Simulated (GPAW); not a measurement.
Here is a GPAW 26.7.0 calculation.

The input run.py:

```python
import json
import numpy as np
from ase.dft.bandgap import bandgap
from ase.io import write
from ase.spacegroup import crystal
from gpaw import GPAW, PW
from gpaw.response.g0w0 import G0W0

# Ga 2b
# P 2b
atoms = crystal(['Ga', 'P'],
                basis=[[0.3333333333, 0.6666666667, 0.00005449],
                       [0.3333333333, 0.6666666667, 0.37394551]],
                spacegroup=186, setting=1,  # P6_3mc
                cellpar=[3.84171888, 3.84171888, 6.33293273, 90.0, 90.0, 120.0],
                primitive_cell=True)

calc = GPAW(mode=PW(500),
            xc='LDA',
            kpts={'size': (4, 4, 2), 'gamma': True},
            occupations={'name': 'fermi-dirac', 'width': 0.001},
            nbands=18,
            convergence={'density': 1e-06},
            maxiter=150,
            txt='gpaw.txt')
atoms.calc = calc
energy = atoms.get_potential_energy()
calc.write('gs.gpw')
write('result.traj', atoms)
print(f'Energy: {energy:.6f} eV')
print('Fermi level:', round(calc.get_fermi_level(), 4), 'eV')
print(f'Gap: {bandgap(calc)[0]:.4f} eV, direct: {bandgap(calc, direct=True)[0]:.4f} eV')

calc.diagonalize_full_hamiltonian(nbands=245)
calc.write('full.gpw', mode='all')

ibz = calc.get_ibz_k_points()
gap, vbm, cbm = bandgap(calc, output=None)
gap, direct, _ = bandgap(calc, direct=True, output=None)
gamma = int(np.abs(ibz).sum(1).argmin())
kpts = sorted({gamma, vbm[1], cbm[1], direct[1]})
gw = G0W0(calc='full.gpw',
          filename='gw',
          ecut=120,
          ecut_extrapolation=False,
          relbands=(-2, 2),
          kpts=kpts,
          integrate_gamma='sphere',
          nbands=241,
          frequencies={'type': 'nonlinear', 'domega0': 0.1, 'omega2': 10},
          eta=0.1)
gw.calculate()
results = {mode: {key: np.asarray(r[key]).tolist() for key in ['f', 'eps', 'vxc', 'exx', 'sigma', 'Z', 'qp', 'sigma_eskn']}
           for mode, r in gw.all_results.items()}
json.dump({'kpts': ibz[kpts].tolist(), 'results': results}, open('gw.json', 'w'))
for mode, r in results.items():
    f, qp = np.array(r['f']), np.array(r['qp'])
    print(mode, 'quasiparticle energies (eV):')
    print(qp.round(3))
    print(mode, 'gap:', round(qp[f < 0.5].min() - qp[f > 0.5].max(), 4), 'eV')
```

Potentials or basis: the program's PAW data sets (release 1.2.1) made for this functional, pw.

Launch:

```sh
$ OMP_NUM_THREADS=1 python run.py
```

Problem. Estimate the quasiparticle gap.

Solution. 2.39 eV.

Problem. Estimate the least direct quasiparticle gap.

Solution. 2.39 eV.

Problem. What does it give for the band gap on the k mesh, mean-field level?

Solution. 1.22 eV, direct.

Caveat: the k mesh is coarse (spacing up to 0.50 Å⁻¹), so the values aren't converged; the quasiparticle gap is taken among the few k points that were corrected; on this mesh the treatment of q = 0 moves the result by about a tenth of an eV; the long-wavelength limit can be off by a per cent or two. A k mesh can miss the band edges.

Cost: the GPAW run behind this (4 atoms in its input) took 4.8 min of wall time on one thread of Arm Neoverse V2. The host was shared with other jobs, which can slow a run.
